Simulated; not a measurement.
# One structure, 5 elements: GaN, GaP, GaAs, GaSb, GaBi

Plane-wave DFT with scalar-relativistic PAW potentials, cutoff 420 eV, Γ-centred meshes chosen by cell and gap, Gaussian smearing with energies taken to zero width. Every cell was relaxed (cell and atoms) in a run of its own, within the symmetry of its start. Functional: PBE.

All members share space group F-43m and the same sites; only the element on one set of sites changes (N, P, As, Sb, Bi). Members needn't be the stable form of their composition. Energies over the elements, where given, are against the elements' standard states in the same functional (H₂, N₂, O₂ and halogens uncorrected, Hg as a solid). The first member:

Space group F-43m (No. 216). a = 4.548 Å, b = 4.548 Å, c = 4.548 Å, α = 90.00°, β = 90.00°, γ = 90.00°
| atom | site | symmetry | x | y | z |
| --- | --- | --- | --- | --- | --- |
| Ga | 4a | -43m | 0.0000 | 0.0000 | 0.0000 |
| N | 4d | -43m | 0.2500 | 0.2500 | 0.7500 |

| compound | V (Å³/atom) | a (Å) | gap on mesh (eV) | energy over elements (eV/atom) |
| --- | --- | --- | --- | --- |
| GaN | 11.76 | 4.548 | 1.54 | -0.437 |
| GaP | 20.85 | 5.505 | 1.58 | -0.432 |
| GaSb | 30.01 | 6.215 | 0.00 | -0.166 |
| GaBi | 33.60 | 6.454 | 0.00 | 0.005 |

Question: Predict the member with As.

Answer: V (Å³/atom) 23.71, a (Å) 5.746, gap on mesh (eV) 0.16, energy over elements (eV/atom) -0.352. Interpolating linearly in period between P and Sb would give 25.43 Å³/atom (7.3 % too large), with -0.299 eV/atom over the elements. Over the whole series the volume grows at each step down the group; a gap opens only for N, P, As (gaps under about 0.1 eV aren't resolved; a zero can be real, or an error of the semilocal functional, which closes small gaps); binding against the elements weakens. Less electronegative, larger anions gain less from charge transfer and lattice energy, in line with the weaker binding.

Spin-orbit coupling is left out, which matters for the bands of heavy elements. For Tl, Pb and Bi spin-orbit coupling shifts energies too.

Timing: 11 timed runs behind this (inputs of 2 to 4 atoms) took 2.2 to 46 s of wall time each (median 16 s), on 1 to 4 threads of various Arm Neoverse and Intel Xeon processors (where recorded). Launch command of the longest: `dft run input.yaml --threads 1 --pin off --max-ram 2560MiB --backend cpu --events-out ev --progress --plain --runs-dir out`. Some hosts were shared, and the program was a development build.
